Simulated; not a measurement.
MnS:

```
Mn S
1.0
     0.00000    2.47346    2.47346
     2.47346    0.00000    2.47346
     2.47346    2.47346    0.00000
Mn S
1 1
Direct
  0.00000 0.00000 0.00000
  0.75000 0.75000 0.75000
```

The cell is a database's computed one.

* Program: an electronic-structure code
* Task: relaxation of cell and atoms
* Functional: r2SCAN
* Potentials or basis: built-in PAW
* Cutoff: 500 eV (not typed: the program's choice for these potentials)
* k mesh: 9 × 9 × 9
* Occupations: fermi-dirac, width 0.05 eV
* Spin: collinear spin, ferromagnetic start
* Starting moments: [4.0, 0.0] μB

At the start: volume 15.13 Å³/atom.

Task: Where does the relaxation end?

Result: It ends after 7 steps and the volume is 22.51 Å³/atom (+48.8 %); space group F-43m (No. 216, to 0.05 Å); moment 5.00 μB per cell.

The path:
| step | energy change (eV) | largest force (eV/Å) | volume (Å³) |
| --- | --- | --- | --- |
| 1 | 0.0000 | 0.0000 | 30.27 |
| 2 | -0.7850 | 0.0000 | 34.97 |
| 3 | -1.2658 | 0.0000 | 40.07 |
| 4 | -1.3973 | 0.0000 | 45.77 |
| 5 | -1.3999 | 0.0000 | 45.13 |
| 6 | -1.4000 | 0.0000 | 45.03 |
| 7 | -1.4082 | 0.0000 | 45.03 |

Final structure:
```xyz
2
Lattice="0.0000 2.8237 2.8237 2.8237 0.0000 2.8237 2.8237 2.8237 0.0000" Properties=species:S:1:pos:R:3 pbc="T T T"
Mn    0.0000    0.0000    0.0000
S     4.2355    4.2355    4.2355
```

Caveat: the magnetic or orbital state may not be the lowest; the volume moved by over 15 %; the plane-wave basis is chosen anew once the cell has moved, so the energies of steps on either side of that aren't comparable; a cell with one magnetic atom can't hold antiferromagnetic order, which such compounds often take; the PAW data sets come from PBE, with cores solved anew for the run's functional, which leaves a small shift of forces and pressure.

The r2SCAN cell relaxation behind this (2 atoms in its input) took 72 s of wall time on 2 threads of Intel Xeon Platinum 8259CL (Skylake/Cascade Lake), with a peak memory of 0.58 GiB. Command: `dft run input.yaml --threads 2 --pin off --max-ram 5632MiB --backend cpu --events-out ev --progress --plain --runs-dir out`. The host was shared, so the time is rough. The program was a development build.
